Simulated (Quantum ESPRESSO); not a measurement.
A calculation with Quantum ESPRESSO 7.5 of Ge2Mo (ASE script, Cartesian positions):

run.py

```python
import numpy as np
from ase.calculators.espresso import Espresso, EspressoProfile
from ase.io import read

atoms = read('Ge2Mo.xyz')

input_data = {
    'control': {'calculation': 'scf', 'prefix': 'pwscf', 'outdir': './tmp', 'tprnfor': True, 'tstress': True, 'disk_io': 'nowf'},
    'system': {'ecutwfc': 60.0, 'ecutrho': 440.0, 'nbnd': 30, 'occupations': 'smearing', 'smearing': 'fd', 'degauss': 0.00367493},
    'electrons': {'conv_thr': 6e-10, 'electron_maxstep': 120, 'mixing_beta': 0.5},
}
pseudopotentials = {'Ge': 'ge_pbe_v1.4.uspp.F.UPF', 'Mo': 'Mo_ONCV_PBE-1.0.oncvpsp.upf'}
profile = EspressoProfile(command='mpirun -n 2 pw.x -nk 2', pseudo_dir='pseudo')
dft = Espresso(profile=profile, input_data=input_data, pseudopotentials=pseudopotentials, kpts=(11, 11, 11), koffset=(0, 0, 0))
atoms.calc = dft

print(f'energy {atoms.get_potential_energy():.8f} eV')
print('forces (eV/A)')
print(np.round(atoms.get_forces(), 6))
print('stress (eV/A^3, Voigt)')
print(np.round(atoms.get_stress(), 8))
print(f'Fermi level {dft.get_fermi_level():.4f} eV')
```

The input Ge2Mo.xyz:

```xyz
3
Lattice="-1.6600964644 1.6600964644 4.0931896642 1.6600964644 -1.6600964644 4.0931896642 1.6600964644 1.6600964644 -4.0931896642" Properties=species:S:1:pos:R:3 pbc="T T T"
Mo     0.0000000000      0.0000000000      0.0000000000
Ge     0.0000000000      0.0000000000      2.7696625986
Ge     0.0000000000      0.0000000000      5.4167167298
```

Potentials or basis: SSSP 1.3 efficiency PBE.

Launch:

```sh
$ OMP_NUM_THREADS=1 python run.py
```

The cell comes from a database or a generator and needn't be the stable form of this composition.

Write the same calculation in another form: native input, structure typed inline.

As run:

File pw.in:

```
&CONTROL
  calculation = 'scf'
  prefix = 'pwscf'
  outdir = './tmp'
  pseudo_dir = './pseudo'
  tprnfor = .true.
  tstress = .true.
  disk_io = 'nowf'
/
&SYSTEM
  ibrav = 0
  nat = 3
  ntyp = 2
  ecutwfc = 60
  ecutrho = 440
  nbnd = 30
  occupations = 'smearing'
  smearing = 'fd'
  degauss = 0.00367493
/
&ELECTRONS
  conv_thr = 6d-10
  electron_maxstep = 120
  mixing_beta = 0.5
/
ATOMIC_SPECIES
Mo    95.9500 Mo_ONCV_PBE-1.0.oncvpsp.upf
Ge    72.6300 ge_pbe_v1.4.uspp.F.UPF
CELL_PARAMETERS angstrom
  -1.6600964644    1.6600964644    4.0931896642
   1.6600964644   -1.6600964644    4.0931896642
   1.6600964644    1.6600964644   -4.0931896642
ATOMIC_POSITIONS crystal
Mo     0.0000000000    0.0000000000    0.0000000000
Ge     0.3383257100    0.3383257100    0.0000000000
Ge     0.6616742900    0.6616742900    0.0000000000
K_POINTS automatic
11 11 11 0 0 0
```

Potentials or basis: SSSP 1.3 efficiency PBE.

Launch:

```bash
$ OMP_NUM_THREADS=1 mpirun -n 2 pw.x -nk 2 -in pw.in > pw.out
```

Both were run:

|  | ASE script, Cartesian positions | native input, structure typed inline |
| --- | --- | --- |
| Pressure | 3.6 GPa | 3.6 GPa |
| Largest force | 0.099 eV/Å | 0.099 eV/Å |
| Band gap on the k mesh | none (metal or under the smearing width) | none (metal or under the smearing width) |

Keys that steer only the numerical path or the files written may differ.

Run times: two timed runs behind this (PBE single point; inputs of 3 atoms) took 3.9 min of wall time each, on 2 MPI ranks of Arm Neoverse N1. The hosts were shared with other jobs.
